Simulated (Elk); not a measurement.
**Core-level binding energy of Ti in TiAu**

```yaml
crystal:
  lattice:
    - [0.00000, 3.25400, 3.25400]
    - [3.25400, 0.00000, 3.25400]
    - [3.25400, 3.25400, 0.00000]
  atoms:
    - { symbol: Ti, position: [0.25000, 0.25000, 0.25000] }
    - { symbol: Ti, position: [0.75000, 0.75000, 0.75000] }
    - { symbol: Au, position: [0.00000, 0.00000, 0.00000] }
    - { symbol: Au, position: [0.50000, 0.50000, 0.50000] }
```

The cell is entry 1510312 of the Crystallography Open Database, unrelaxed.

Computed with Elk 11.2.3 (with local patches); functional PBE, scalar-relativistic. Settings: a Γ-centred 7×7×7 k mesh, Fermi–Dirac smearing of 0.082 eV, R·Kmax = 7, lmax = 8, sphere radii Ti 2.33, Au 2.72 bohr, no spin polarisation. Methods: all-electron APW+lo with Dirac cores.

Spin–orbit coupling is left out of the bands (the Dirac cores keep it), which matters for the heavy atoms. Elk's basis wasn't converged run by run.

Part or all of an electron is taken from a core state of atom 1 (Ti) and put into the lowest empty bands, so the cell stays neutral. The hole repeats at 4.6 Å and is shared by both spins, which makes its energy higher than that of a spin-polarised hole, most of all for deep s shells.

```json
{"hole": "0.50 in 2p3/2", "ground-state level below the Fermi level (eV)": "437.31", "ΔE per electron (eV)": "445.72", "level below the new Fermi level (eV)": "454.12", "valence charge drawn into the sphere (e)": "0.605"}
{"hole": "1.00 in 2p3/2", "ground-state level below the Fermi level (eV)": "437.31", "ΔE per electron (eV)": "454.03", "level below the new Fermi level (eV)": "470.55", "valence charge drawn into the sphere (e)": "?"}
```

(1) Fill in "valence charge drawn into the sphere (e)" for the row "1.00 in 2p3/2".

(2) Which two entries should agree by Slater's transition-state argument, and do they?

Results:

(1) 1.220.

(2) The level at half a hole and the energy of the whole hole: 454.12 against 454.03 eV, a difference of 0.10 eV. The whole hole costs 16.7 eV more than the depth of the ground-state level.

Run times: 3 timed runs behind this (inputs of 4 atoms) took 40 to 42 s of wall time each, on one thread of Intel Xeon 6975P-C (Granite Rapids). Launch command: `OMP_NUM_THREADS=1 elk`. The hosts were shared, so the times are rough.
